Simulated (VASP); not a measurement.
YN, 2 atoms in the cell. The structure is cubic, space group F-43m (No. 216). The conventional cell has a = 5.296 Å, b = 5.296 Å, c = 5.296 Å, α = 90.00°, β = 90.00°, γ = 90.00°. Y (site symmetry -43m) has 4 N at 2.29 Å as nearest neighbours. N (site symmetry -43m) has 4 Y at 2.29 Å as nearest neighbours. The cell comes from a database or a generator and needn't be the stable form of this composition.

```yaml
Program: VASP 6.6.1
Task: single point
Functional: PBE
Potentials_or_basis: VASP PAW PBE potentials, release 64 (Y_sv_GW, N_GW)
Cutoff: 450 eV
k_mesh: 3 × 3 × 3
Occupations: gaussian, width 0.02 eV
Spin: no spin polarisation
Further_INCAR_settings: ALGO = Normal; EDIFF = 1e-06
```

Potentials or basis: VASP PAW PBE potentials, release 64 (Y_sv_GW, N_GW).

Run with:

```bash
$ cat potpaw_PBE.64/Y_sv_GW/POTCAR potpaw_PBE.64/N_GW/POTCAR > POTCAR
$ mpirun -np 1 vasp_std > vasp.out
```

Hardware: 1 thread of Intel(R) Xeon(R) Platinum 8488C (Sapphire Rapids), on a shared host.

Task: Estimate the wall time of this run.

Result: It took 4.8 s on 1 thread of Intel(R) Xeon(R) Platinum 8488C (Sapphire Rapids), on a shared host, peak memory 0.15 GiB. Counts: scf iterations 15, k points 4.
